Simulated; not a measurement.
Eigenvalues along a path: HgSe

```
CELL_PARAMETERS angstrom
0.00000 2.37981 2.37981
2.37981 0.00000 2.37981
2.37981 2.37981 0.00000
ATOMIC_POSITIONS crystal
Hg 0.00000 0.00000 0.00000
Se 0.50000 0.50000 0.50000
```

The base volume is that of a database entry, so it needn't be at zero pressure; the structure needn't be the stable phase, at rest or compressed.

All numbers are LDA results (scalar-relativistic) from the program, with a Γ-centred 11×11×11 k mesh, Fermi–Dirac smearing of 0.05 eV, no spin polarisation. Methods: LAPW: all electrons, basis error target 1 meV/atom.

This run: volume at 0.55 of the series' base cell.

Spin–orbit coupling is left out, which matters for the heavy atoms.

Path points, in fractions of the reciprocal vectors: Γ (0.000, 0.000, 0.000), X (0.500, 0.000, 0.500), U (0.625, 0.250, 0.625), K (0.375, 0.375, 0.750), L (0.500, 0.500, 0.500), W (0.500, 0.250, 0.750). The distance column jumps between branches of the path. Levels in eV from the Fermi level; bands 26 to 39, counted from the lowest band of the run. The gap is zero, the pressure 135.8 GPa.

```
# k(1/Å) point b26 b27 b28 b29 b30 b31 b32 b33 b34 b35 b36 b37 b38 b39
0.000 Γ -19.79 -10.19 -10.19 -10.19 -10.10 -10.10 -3.04 -3.04 -3.04 1.60 7.05 10.01 10.01 10.01
0.220 - -19.61 -10.42 -10.26 -10.16 -10.16 -10.06 -3.35 -3.09 -3.09 2.74 6.78 9.27 9.27 9.74
0.440 - -19.11 -11.16 -10.44 -10.05 -10.05 -9.97 -3.68 -3.33 -3.33 4.72 6.36 6.52 8.63 8.63
0.660 - -18.44 -11.76 -10.67 -9.84 -9.82 -9.82 -3.89 -3.89 -3.76 1.87 6.04 8.72 8.91 8.91
0.880 - -17.86 -11.70 -10.89 -9.71 -9.45 -9.45 -4.73 -4.73 -3.89 -1.27 5.85 10.15 10.15 11.16
1.100 - -17.59 -11.05 -10.77 -9.61 -9.01 -9.01 -5.56 -5.56 -5.30 -2.65 5.75 12.09 12.09 12.14
1.320 X -17.54 -11.10 -9.84 -9.57 -8.77 -8.77 -6.69 -5.95 -5.95 -2.77 5.72 12.29 13.68 13.68
1.398 - -17.52 -11.10 -9.90 -9.63 -8.78 -8.69 -6.70 -6.15 -5.85 -2.54 5.73 12.11 13.60 13.64
1.476 - -17.47 -11.11 -10.04 -9.79 -8.79 -8.49 -6.71 -6.62 -5.58 -1.99 5.75 11.67 13.36 13.53
1.553 - -17.40 -11.13 -10.20 -10.01 -8.82 -8.22 -7.19 -6.73 -5.18 -1.30 5.79 11.08 12.95 13.37
1.631 - -17.30 -11.19 -10.36 -10.25 -8.86 -7.91 -7.72 -6.75 -4.69 -0.59 5.86 10.43 12.39 13.06
1.709 - -17.19 -11.30 -10.51 -10.50 -8.91 -8.16 -7.56 -6.78 -4.12 0.07 6.00 9.78 11.71 12.54
1.787 U -17.07 -11.50 -10.73 -10.63 -8.96 -8.48 -7.20 -6.80 -3.50 0.64 6.21 9.13 10.93 12.07
2.595 K -17.07 -11.50 -10.73 -10.63 -8.96 -8.48 -7.20 -6.80 -3.50 0.64 6.21 9.13 10.93 12.07
2.829 - -16.85 -12.26 -11.25 -10.88 -9.18 -8.79 -6.81 -6.05 -1.49 1.72 7.10 7.41 8.38 10.98
3.062 - -17.24 -12.37 -11.45 -10.92 -9.46 -8.92 -6.57 -4.90 0.31 2.47 6.19 6.23 7.50 10.33
3.295 - -18.13 -11.67 -11.30 -10.77 -9.73 -9.27 -6.05 -3.94 0.48 3.71 5.66 6.08 6.98 10.03
3.529 - -19.00 -10.87 -10.84 -10.53 -9.98 -9.70 -5.18 -3.34 -1.01 4.49 5.92 6.70 8.09 9.96
3.762 - -19.59 -10.35 -10.31 -10.29 -10.14 -10.03 -3.91 -3.09 -2.46 2.76 6.67 8.77 9.96 9.98
3.995 Γ -19.79 -10.19 -10.19 -10.19 -10.10 -10.10 -3.04 -3.04 -3.04 1.60 7.05 10.01 10.01 10.01
4.186 - -19.66 -10.27 -10.26 -10.26 -10.11 -10.11 -3.80 -2.79 -2.79 2.40 6.77 9.60 9.64 9.64
4.376 - -19.25 -10.60 -10.60 -10.53 -9.94 -9.94 -5.20 -2.10 -2.10 3.65 6.16 8.45 8.45 9.41
4.567 - -18.61 -11.05 -11.01 -11.01 -9.69 -9.69 -6.46 -1.16 -1.16 3.24 6.90 6.90 7.02 9.70
4.758 - -17.78 -11.88 -11.37 -11.37 -9.42 -9.42 -7.29 -0.17 -0.17 2.10 5.45 5.45 8.44 10.57
4.948 - -16.91 -12.85 -11.60 -11.60 -9.21 -9.21 -7.68 0.71 0.71 1.26 4.30 4.30 9.04 12.32
5.139 L -16.46 -13.36 -11.69 -11.69 -9.13 -9.13 -7.79 0.96 1.13 1.13 3.79 3.79 9.17 12.94
5.294 - -16.50 -13.26 -11.64 -11.60 -9.13 -9.13 -7.81 -0.24 0.51 1.89 3.90 4.49 9.41 12.22
5.450 - -16.61 -12.95 -11.50 -11.39 -9.12 -9.08 -7.85 -1.70 -0.89 2.58 4.04 5.99 9.23 12.66
5.605 - -16.75 -12.50 -11.29 -11.15 -9.11 -8.89 -7.89 -3.13 -2.53 3.42 4.13 7.60 8.48 12.12
5.761 - -16.88 -11.99 -11.06 -10.99 -9.03 -8.45 -7.85 -4.48 -4.16 4.19 4.45 7.78 8.55 12.00
5.917 - -16.96 -11.56 -10.93 -10.92 -8.87 -7.74 -7.59 -5.71 -5.65 4.23 5.61 7.33 8.06 13.31
6.072 W -17.00 -11.37 -10.91 -10.91 -8.77 -6.92 -6.83 -6.78 -6.78 4.25 6.59 7.18 7.18 14.85
6.182 - -17.04 -11.25 -11.00 -10.79 -8.77 -7.14 -6.90 -6.82 -6.49 3.27 6.58 7.61 7.95 14.75
6.292 - -17.15 -11.06 -10.92 -10.62 -8.77 -7.52 -6.86 -6.78 -6.26 1.69 6.17 8.88 9.29 14.60
6.402 - -17.29 -11.09 -10.47 -10.41 -8.77 -7.92 -6.77 -6.70 -6.11 0.15 5.91 9.94 10.95 14.36
6.512 - -17.42 -11.10 -10.17 -10.02 -8.77 -8.31 -6.72 -6.47 -6.01 -1.24 5.78 11.03 12.38 14.03
6.622 - -17.50 -11.10 -9.95 -9.69 -8.77 -8.63 -6.70 -6.14 -5.96 -2.32 5.73 11.93 13.34 13.77
6.732 X -17.54 -11.10 -9.84 -9.57 -8.77 -8.77 -6.69 -5.95 -5.95 -2.77 5.72 12.29 13.68 13.68
```

Timing: the run behind this (2 atoms in its input) took 19 s of wall time on one thread of Intel Xeon Platinum 8488C (Sapphire Rapids), with a peak memory of 0.48 GiB. Command: `dft run input.yaml --threads 1 --pin off --max-ram 2048MiB --backend cpu --events-out ev --progress --plain --runs-dir out`. The host was shared, so the time is rough. The program was a development build.
